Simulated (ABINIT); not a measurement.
A calculation with ABINIT 10.8.3 (patched build) of CsCdF3 (ASE script, Cartesian positions):

File run.py:

```python
import json, os
import numpy as np
from ase.units import GPa
from ase.calculators.abinit import Abinit, AbinitProfile
from ase.io import read

atoms = read('CsCdF3.xyz')

profile = AbinitProfile(command='abinit', pp_paths=[os.path.abspath('pseudos')])
params = dict(
    pps='pawxml', xc='PBE',
    ecut=625.8619,
    pawecutdg=1224.5124,
    kptopt=1,
    ngkpt=[6, 6, 6],
    nshiftk=1,
    shiftk=[0.0, 0.0, 0.0],
    ixc=11,
    nband=26,
    occopt=3,
    tsmear=0.05,
    nstep=100,
    tolvrs=1e-09,
    prtwf=0,
    prtden=0,
)

atoms.calc = Abinit(profile=profile, directory='run', **params)
energy = atoms.get_potential_energy()
forces = atoms.get_forces()
stress = atoms.get_stress()
print(f'energy {energy:.6f} eV')
print('forces (eV/A)')
print(np.round(forces, 5))
print('stress (GPa, Voigt, tension positive)', np.round(stress / GPa, 4))
json.dump(dict(energy=energy, forces=forces.tolist(), stress=stress.tolist(), cell=atoms.cell.tolist(), frac=atoms.get_scaled_positions(wrap=False).tolist()), open('results.json', 'w'))
```

CsCdF3.xyz

```xyz
5
Lattice="4.4868106800 0.0000000000 0.0000000000 0.0000000000 4.4868106800 0.0000000000 0.0000000000 0.0000000000 4.4868106800" Properties=species:S:1:pos:R:3 pbc="T T T"
Cs     0.0000000000      0.0000000000      0.0000000000
Cd     2.2434053400      2.2434053400      2.2434053400
F      2.2434053400      2.2434053400      0.0000000000
F      2.2434053400      0.0000000000      2.2434053400
F      0.0000000000      2.2434053400      2.2434053400
```

Potentials or basis: JTH PAW PBE v2.0.

Command:

```sh
$ python run.py
```

The cell is a database's computed one.

Write the same calculation in another form: native input, structure from a POSCAR.

As run:

File run.abi:

```
# Pseudopotentials
pp_dirpath "./"
pseudos "Cs.GGA_PBE-JTH.xml, Cd.GGA_PBE-JTH.xml, F.GGA_PBE-JTH.xml"

# Structure
structure "poscar:POSCAR"
natom 5

# Plane-wave basis
ecut 23.0
pawecutdg 45.0

# k points
kptopt 1
ngkpt 6 6 6
nshiftk 1
shiftk 0.0 0.0 0.0

# Exchange and correlation
ixc 11

# Bands and occupations
nband 26
occopt 3
tsmear 0.00183747

# SCF cycle
nstep 100
tolvrs 1.0e-9

# Output
iomode 3
prtwf 0
prtden 0
prteig 0
prtebands 0
enunit 1
```

POSCAR

```
CsCdF3
1.0
    4.4868106800      0.0000000000      0.0000000000
    0.0000000000      4.4868106800      0.0000000000
    0.0000000000      0.0000000000      4.4868106800
Cs Cd F
1 1 3
Direct
    0.0000000000      0.0000000000      0.0000000000  Cs
    0.5000000000      0.5000000000      0.5000000000  Cd
    0.5000000000      0.5000000000      0.0000000000  F
    0.5000000000      0.0000000000      0.5000000000  F
    0.0000000000      0.5000000000      0.5000000000  F
```

Potentials or basis: JTH PAW PBE v2.0.

Command:

```console
$ abinit run.abi > log 2>&1
```

Both were run:

|  | ASE script, Cartesian positions | native input, structure from a POSCAR |
| --- | --- | --- |
| Pressure | 2.3 GPa | 2.3 GPa |
| Band gap on the k mesh | 3.33 eV, indirect (least direct gap 4.46 eV) | 3.33 eV, indirect (least direct gap 4.46 eV) |
| Valence electrons inside the program's atomic spheres | Cs 5.38; Cd 10.32; F 5.63 | Cs 5.38; Cd 10.32; F 5.63 |

Keys that steer only the numerical path or the files written may differ.

Caveat: spin-orbit coupling is left out, which moves the levels of the heavy elements.

Run times: of two timed runs behind this (PBE single point; inputs of 5 atoms), the shorter took 94 s of wall time and the longer 1.7 min, on one thread of Arm Neoverse V2. The hosts were shared, so the times are rough.
